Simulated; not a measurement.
**PdRh under changes of volume**

One of the cells (14.811 Å³/atom); the others are scaled copies at fixed shape and fractional positions:

```xyz
2
Lattice="1.3792 0.7963 4.4952 -1.3792 0.7963 4.4952 0.0000 -1.5926 4.4952" Properties=species:S:1:pos:R:3 pbc="T T T"
Pd    0.0000    0.0000    0.0000
Rh    0.0000    0.0000    6.7429
```

The cell comes from a database or a generator and needn't be the stable form of this composition.

* Program: an electronic-structure code
* Functional: PBE
* Potentials or basis: built-in PAW
* Cutoff: 420 eV (not typed: the program's choice for these potentials)
* k mesh: 11 × 11 × 11
* Occupations: fermi-dirac, width 0.05 eV
* Spin: no spin polarisation

```tsv
volume (Å³/atom)	energy over the lowest point (meV/atom)	pressure (GPa)
13.922	26.08	12.5
14.218	8.29	7.0
14.515	0.00	2.2
14.811	0.10	-2.0
15.107	7.57	-5.8
15.403	21.50	-9.0
15.699	?	?
```

Question: What does the run at 15.699 Å³/atom give?

Answer: Energy over the lowest point 41.12 meV/atom; pressure -11.9 GPa.

Worked out: A Birch-Murnaghan fit of order 3 (a polynomial in V^(-2/3)) to the other rows has its minimum at 14.66 Å³/atom with B0 = V·E''(V) = 210 GPa and B' = 5.3 at fixed shape and positions, which overstates the stiffness. It gives 41.12 meV/atom at 15.699 Å³/atom, against the run's 41.12, and -dE/dV = -12.0 GPa, against -11.9.

Energies are extrapolated to zero smearing.

Cost: 7 timed runs behind this (PBE single point; inputs of 2 atoms) took 2.4 to 4 s of wall time each (median 2.7 s), on one thread of Intel Xeon at 2.3 GHz. Launch command: `dft run input.yaml --threads 1 --pin off --max-ram 3584MiB --backend cpu --events-out ev --progress --plain --runs-dir out`. The hosts were shared, and the program was a development build.
